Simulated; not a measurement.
GdAg:

```
Gd Ag
1.0
     3.65300    0.00000    0.00000
     0.00000    3.65300    0.00000
     0.00000    0.00000    3.65300
Gd Ag
1 1
Direct
  0.50000 0.50000 0.50000
  0.00000 0.00000 0.00000
```

Base run:

| Item | Value |
| --- | --- |
| Program | unnamed code |
| Functional | PBEsol |
| Potentials or basis | all-electron LAPW, scalar-relativistic |
| Cutoff | 203 eV |
| Density cutoff | 812 eV |
| Basis error allowed | 0.001 eV/atom |
| k mesh | 7 × 7 × 7 |
| Occupations | fermi-dirac, width 0.05 eV |
| Spin | collinear spin, ferromagnetic start |
| Starting moments | [7.0, 0.0] μB |
| Hubbard terms | Ag d U = 8 eV, Gd f U = 8 eV |

Its results: band gap on the k mesh none (metal or under the smearing width); pressure 1.5 GPa; net moment 7.75 μB per cell; site moments Gd +7.44; Ag +0.08 μB.

After a change of settings the same cell gave: band gap on the k mesh none (metal or under the smearing width); pressure 0.6 GPa; net moment 7.75 μB per cell; site moments Gd +7.43; Ag +0.09 μB. Which change was it?
A. hubbard terms from Ag d U = 8 eV, Gd f U = 8 eV to Ag d U = 6 eV, Gd f U = 6 eV
B. hubbard terms from Ag d U = 8 eV, Gd f U = 8 eV to Ag d U = 4 eV, Gd f U = 4 eV
C. hubbard terms from Ag d U = 8 eV, Gd f U = 8 eV to none

A.

Caveats: the magnetic state may not be the lowest; an open f shell can end in a state above the lowest; U is the effective U less J, on atomic orbitals that reach past the spheres; spin-orbit coupling is left out, which moves the levels of the heavy elements.

Not every run made on this cell is shown here.

Cost: 8 timed runs behind this (inputs of 2 atoms) needed 22 to 75 s of wall time each (median 52 s), on 2 threads of various Arm Neoverse and Intel Xeon processors. Of these: PBEsol single point (2 runs), 23 to 42 s each; PBEsol band structure, 34 s. Launch command: `dft run input.yaml --threads 2 --pin off --max-ram 6144MiB --backend cpu --events-out ev --progress --plain --runs-dir out`. Each time covers all that its run computed. The hosts were shared, and the program was a development build.
